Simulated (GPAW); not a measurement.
Runs of GPAW 26.7.0 on Ge. Symmetry: Cmmm, No. 65, orthorhombic system. The conventional cell has a = 2.794 Å, b = 5.201 Å, c = 2.698 Å, α = 90.00°, β = 90.00°, γ = 90.00°. Around Ge (site symmetry mmm) lie 8 Ge at 2.70 to 2.95 Å. This isn't the form of Ge at room conditions, which is diamond.

```tsv
task	level	potentials or basis	cell	smearing	band path	band points	optimizer	fmax	max steps	gap on the mesh (eV)	pressure (GPa)	relaxed volume (Å³/atom)
band structure	LDA	the program's PAW data sets (release 1.2.1) made for this functional, pw	as given	fermi-dirac 0.05 eV	GXSRAZGYX1A1TY,ZT	100	-	-	-	-	(a)	-
relaxation of cell and atoms	PBEsol+D3(BJ)	PAW data sets generated in the run's folder for this functional, pw	relaxed	fermi-dirac 0.05 eV	-	-	BFGS	0.02 eV/Å	60	none	0.0	17.68
relaxation of cell and atoms	PBEsol+D3(BJ)+ATM	PAW data sets generated in the run's folder for this functional, pw	relaxed	fermi-dirac 0.05 eV	-	-	BFGS	0.02 eV/Å	60	none	0.0	17.75
single point	PBEsol	PAW data sets generated in the run's folder for this functional, pw	as given	gaussian 0.02 eV	-	-	-	-	-	none	-4.3	-
single point	PBEsol	PAW data sets generated in the run's folder for this functional, pw	as given	gaussian 0.05 eV	-	-	-	-	-	none	-4.3	-
```

Alike in all rows: no spin polarisation; k mesh 11 × 11 × 10; cutoff (eV) 600.

Q: Estimate the missing entries.

A: (a) -5.8.

Caveats: the real-space grid changes only in steps as the cell moves (some runs); pairwise dispersion overbinds metals, which lowers pressure and volume (some runs).

A k mesh can miss the band edges, and the runs leave out spin-orbit coupling on Ge.

A gap of «none» marks a metal or a gap under the smearing width.

Not every run made on this cell is shown here.

Run times: 5 timed runs behind this took 19 s to 1.8 min of wall time each (median 22 s), on one thread of Arm Neoverse V1 or Arm Neoverse V2. Of these: LDA band structure, 19 s; PBEsol single point (2 runs), 22 s each; PBEsol+D3(BJ) cell relaxation, 1.7 min. The times give a sense of scale, and aren't a controlled comparison. The hosts were shared with other jobs.
